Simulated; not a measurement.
# Structure relaxation of ZrIr₂

Level of theory: DFT PBE, scalar-relativistic, plane waves, PAW.

The start is a database structure of ZrIr₂, space group Fd-3m (No. 227).

The final relaxation ran on this input, with the default PAW datasets:

```yaml
crystal:
  lattice:
    - [0.0, 3.7115990315, 3.7115990315]
    - [3.7115990315, 0.0, 3.7115990315]
    - [3.7115990315, 3.7115990315, 0.0]
  atoms:
    - { symbol: Zr, position: [0.0, 0.0, 0.0] }
    - { symbol: Zr, position: [0.25, 0.25, 0.25] }
    - { symbol: Ir, position: [0.625, 0.625, 0.625] }
    - { symbol: Ir, position: [0.125, 0.625, 0.625] }
    - { symbol: Ir, position: [0.625, 0.625, 0.125] }
    - { symbol: Ir, position: [0.625, 0.125, 0.625] }
basis:
  ecutwfc: 420
kpoints:
  mp_grid: { grid: [10, 10, 10] }
hamiltonian:
  xc: pbe
scf:
  occupations: { method: gaussian, width: 0.1 }
output:
  forces: true
  stress: true
  eigenvalues: true
  write_density: true
  write_potential: true
  elf: true
  volumetric_format: npy
relax:
  adjacent_minimum: "off"
  f_tol: 0.01
  max_steps: 80
  cell: { stress_tol: 0.05 }
```

Launched as:

```bash
dft run input.yaml --threads 1 --pin off --max-ram 2560MiB --backend cpu --events-out ev --progress --plain --runs-dir out
```

It took 36 s on 1 thread of Arm Neoverse V1, with other jobs on the host, peak memory 0.5 GiB.

The program printed at the end:

```
SCF converged after 6 iterations
Free energy (F): -56113.053614 eV
Harris-Foulkes:  -56113.053614 eV  (|F-HF|=1.46e-11)
Internal energy: -56113.024468 eV  (E = F + TS)
E sigma→0 (E₀):  -56113.039041 eV
Entropy (-TS):   -0.029146 eV (-4.858 meV/atom)
Fermi energy:    20.612997 eV
--- Per-component energies (eV) ---
  E_band       = -705.005055
  E_kinetic    = 3154.270372
  E_local      = -6911.853347  (includes V_loc(G=0)·N_el)
  E_nonlocal   = 448.937178
  E_hartree    = 2637.437329
  E_xc         = -1396.228286
  E_vxc        = -1583.547033  (∫ρ·V_xc dr)
  E_paw        = -42801.006779  (= ΣΔE_a)
  E_vpaw       = -1087.687141  (= ΣTr[D̂ρ^β])
  E_aug_tail   = 0.000306  (compensation charges beyond the density's cutoff)
  E_ewald      = -11244.581241
  E_smearing   = -0.029146  (= −TS)
  E_closure    =  0.000000  (closes the sum)
  Σ components = -56113.053614   (vs F -56113.053614, Δ=0.00e0)
--- Forces (eV/Å), atoms counted from 1 ---
  atom   1  Zr     0.00000000     0.00000000     0.00000000
  atom   2  Zr     0.00000000     0.00000000     0.00000000
  atom   3  Ir     0.00000000     0.00000000     0.00000000
  atom   4  Ir     0.00000000     0.00000000     0.00000000
  atom   5  Ir     0.00000000     0.00000000     0.00000000
  atom   6  Ir     0.00000000     0.00000000     0.00000000
  max |Σ_I F_I| component: 1.85e-17 eV/Å
--- Stress (GPa, compression-positive) ---
       -0.018754       0.000000       0.000000
        0.000000      -0.018754       0.000000
        0.000000       0.000000      -0.018754
  P = ⅓ Tr σ = -0.0188 GPa (-0.188 kbar)
--- Relaxed structure (1 steps of the walk, 1 accepted, 1 SCFs on fresh bases) ---
  F+E_penalty+E_count = -56113.05361383 eV   max|allowed force component| = 6.168e-18 eV/Å   (the final SCF, on the basis selected at the relaxed cell)
  cell:  # Å, volume = 102.2617 Å³
    - [0.0, 3.711599, 3.711599]
    - [3.711599, 0.0, 3.711599]
    - [3.711599, 3.711599, 0.0]
  atoms:
    - { symbol: Zr, position: [0.0, 0.0, 0.0] }
    - { symbol: Zr, position: [0.250000, 0.250000, 0.250000] }
    - { symbol: Ir, position: [0.625000, 0.625000, 0.625000] }
    - { symbol: Ir, position: [0.125, 0.625000, 0.625000] }
    - { symbol: Ir, position: [0.625000, 0.625000, 0.125] }
    - { symbol: Ir, position: [0.625000, 0.125, 0.625000] }
```

Absolute energies hang on the potentials; compare differences alone.

The result has space group Fd-3m (No. 227). Zr has 12 Ir at 3.08 Å and 4 Zr at 3.21 Å; Ir has 6 Ir at 2.62 Å and 6 Zr at 3.08 Å.

Against the elements it lies at -0.69 eV/atom. Formation energies are uncorrected and refer to the elements' standard structures at the same level.

The k mesh leaves about 4 meV/atom of noise in metals. Spin–orbit coupling is left out.

A structure relaxed within its symmetry needn't be a true minimum.